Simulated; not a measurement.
Crystal: Fe2B.

```xyz
6
Lattice="-2.5495 2.5495 2.1200 2.5495 -2.5495 2.1200 2.5495 2.5495 -2.1200" Properties=species:S:1:pos:R:3 pbc="T T T"
Fe    1.6980    0.8515    2.1200
Fe   -0.8515    1.6980    2.1200
Fe    0.8515    1.6980    0.0000
Fe    3.4010    0.8515    0.0000
B     0.0000    0.0000    1.0600
B     0.0000    0.0000    3.1800
```

| Property | Result |
| --- | --- |
| Program | unnamed code |
| Task | relaxation of cell and atoms |
| Functional | PBEsol |
| Potentials or basis | built-in PAW |
| Cutoff | 420 eV (not typed: the program's choice for these potentials) |
| k mesh | 8 × 8 × 8 |
| Occupations | fermi-dirac, width 0.05 eV |
| Spin | collinear spin, ferromagnetic start |
| Starting moments | [3.0, 3.0, 3.0, 3.0, 0.0, 0.0] μB |

At the start: volume 9.19 Å³/atom.

Q: Where does the relaxation end?

A: It ends after 8 steps and the volume is 8.60 Å³/atom (-6.4 %); space group I4/mcm (No. 140, to 0.05 Å); moment 6.49 μB per cell.

The path:
```tsv
step	energy change (eV)	largest force (eV/Å)	volume (Å³)
1	0.0000	0.0168	55.12
2	-0.1258	0.0203	53.32
3	-0.1667	0.0203	51.56
4	-0.1670	0.0092	51.63
5	-0.1670	0.0013	51.62
6	-0.1644	0.0011	51.62
7	-0.1644	0.0002	51.61
8	-0.1644	0.0002	51.61
```

Final structure:
```yaml
crystal:
  lattice:
    - [-2.49211, 2.49211, 2.07747]
    - [2.49211, -2.49211, 2.07747]
    - [2.49211, 2.49211, -2.07747]
  atoms:
    - { symbol: Fe, position: [0.66535, 0.83465, 0.50000] }
    - { symbol: Fe, position: [0.83465, 0.33465, 0.16931] }
    - { symbol: Fe, position: [0.33465, 0.16535, 0.50000] }
    - { symbol: Fe, position: [0.16535, 0.66535, 0.83069] }
    - { symbol: B, position: [0.25000, 0.25000, 0.00000] }
    - { symbol: B, position: [0.75000, 0.75000, 0.00000] }
```

Caveat: the plane-wave basis is chosen anew once the cell has moved, so the energies of steps on either side of that aren't comparable; the PAW data sets come from PBE, with cores solved anew for the run's functional, which leaves a small shift of forces and pressure.

Run time: the PBEsol cell relaxation behind this (6 atoms in its input) took 97 s (wall time) on 2 threads of Arm Neoverse V1, with a peak memory of 0.54 GiB. The command was `dft run input.yaml --threads 2 --pin off --max-ram 5632MiB --backend cpu --events-out ev --progress --plain --runs-dir out`. The host was shared with other jobs. The program was a development build.
